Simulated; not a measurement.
What does this script print? It uses an electronic-structure code through its Python package.

The script reads `POSCAR_znag2geo4`:
```text
ZnAg2GeO4
1.0
   5.49970000    0.00000000    0.00000000
   0.00000000    5.60900000    0.00000000
  -5.46910712    0.00000000    7.12533432
Zn Ag Ge O
2 4 2 8
Direct
   0.01800000    0.81100000    0.01400000
   0.01800000    0.18900000    0.51400000
   0.75000000    0.30200000    0.75000000
   0.75000000    0.69800000    0.25000000
   0.51300000    0.80100000    0.50100000
   0.51300000    0.19900000    0.00100000
   0.26200000    0.31600000    0.26100000
   0.26200000    0.68400000    0.76100000
   0.60200000    0.22700000    0.26500000
   0.60200000    0.77300000    0.76500000
   0.16400000    0.35300000    0.73700000
   0.16400000    0.64700000    0.23700000
   0.92800000    0.89100000    0.53700000
   0.92800000    0.10900000    0.03700000
   0.26100000    0.83300000    0.92700000
   0.26100000    0.16700000    0.42700000
```

The script, `run_convert.py`:
```python
from pathlib import Path

import dft as az
from ase.io import read

atoms = read('POSCAR_znag2geo4', format='vasp')
xtal = az.Crystal.from_ase(atoms)

job = (
    xtal.calculation()
    .functional('PBE')
    .kpoints(mesh=(5, 4, 3))
    .occupations('Fixed')
    .scf(tolerance=1e-08)
    .phonons('fd', supercell=2, temperatures=(0, 800, 100))
)
Path('written.yaml').write_text(job.to_yaml())
back = az.Calculation.from_yaml('written.yaml')
print(back.to_python())
print('same input:', back.to_yaml() == job.to_yaml())
```

```console
$ python run_convert.py
(
    az.Lattice.of(((5.4997, 0.0, 0.0), (0.0, 5.609, 0.0), (-5.46910712, 0.0, 7.12533432)))
    .atom("Zn", (0.018, 0.811, 0.014))
    .atom("Zn", (0.018000000000000006, 0.189, 0.514))
    .atom("Ag", (0.75, 0.302, 0.75))
    .atom("Ag", (0.75, 0.698, 0.25))
    .atom("Ag", (0.513, 0.801, 0.501))
    .atom("Ag", (0.513, 0.19900000000000004, 0.001))
    .atom("Ge", (0.262, 0.316, 0.261))
    .atom("Ge", (0.26199999999999996, 0.684, 0.761))
    .atom("O", (0.602, 0.22700000000000004, 0.265))
    .atom("O", (0.602, 0.773, 0.765))
    .atom("O", (0.16400000000000003, 0.353, 0.737))
    .atom("O", (0.164, 0.647, 0.237))
    .atom("O", (0.928, 0.891, 0.537))
    .atom("O", (0.928, 0.10899999999999999, 0.037000000000000005))
    .atom("O", (0.261, 0.833, 0.927))
    .atom("O", (0.261, 0.167, 0.427))
    .calculation()
    .kpoints(5, 4, 3)
    .functional("pbe")
    .scf(tolerance=1e-08)
    .occupations(method="fixed")
    .phonons(method="fd", supercell=(2, 2, 2), temperatures=(0.0, 800.0, 100.0))
)

same input: True
```

File `written.yaml` afterwards:
```yaml
crystal:
  lattice:
    - [5.4997, 0.0, 0.0]
    - [0.0, 5.609, 0.0]
    - [-5.46910712, 0.0, 7.12533432]
  atoms:
    - { symbol: Zn, position: [0.018, 0.811, 0.014] }
    - { symbol: Zn, position: [0.018000000000000006, 0.189, 0.514] }
    - { symbol: Ag, position: [0.75, 0.302, 0.75] }
    - { symbol: Ag, position: [0.75, 0.698, 0.25] }
    - { symbol: Ag, position: [0.513, 0.801, 0.501] }
    - { symbol: Ag, position: [0.513, 0.19900000000000004, 0.001] }
    - { symbol: Ge, position: [0.262, 0.316, 0.261] }
    - { symbol: Ge, position: [0.26199999999999996, 0.684, 0.761] }
    - { symbol: O, position: [0.602, 0.22700000000000004, 0.265] }
    - { symbol: O, position: [0.602, 0.773, 0.765] }
    - { symbol: O, position: [0.16400000000000003, 0.353, 0.737] }
    - { symbol: O, position: [0.164, 0.647, 0.237] }
    - { symbol: O, position: [0.928, 0.891, 0.537] }
    - { symbol: O, position: [0.928, 0.10899999999999999, 0.037000000000000005] }
    - { symbol: O, position: [0.261, 0.833, 0.927] }
    - { symbol: O, position: [0.261, 0.167, 0.427] }
kpoints:
  mp_grid:
    grid: [5, 4, 3]
hamiltonian:
  xc: pbe
scf:
  convergence:
    dr2_threshold: 1.0e-08
  occupations:
    method: fixed
phonons:
  method: fd
  supercell: [2, 2, 2]
  temperatures:
    t_min: 0.0
    t_max: 800.0
    t_step: 100.0
```

The input is only written out: it wasn't run, and its settings aren't tested. Fixed occupations are right only where the crystal has a gap.

Run time: the run behind this (16 atoms in its input) took 0.8 s of wall time on one thread of Arm Neoverse V2. The host was shared with other jobs. The program was a development build.
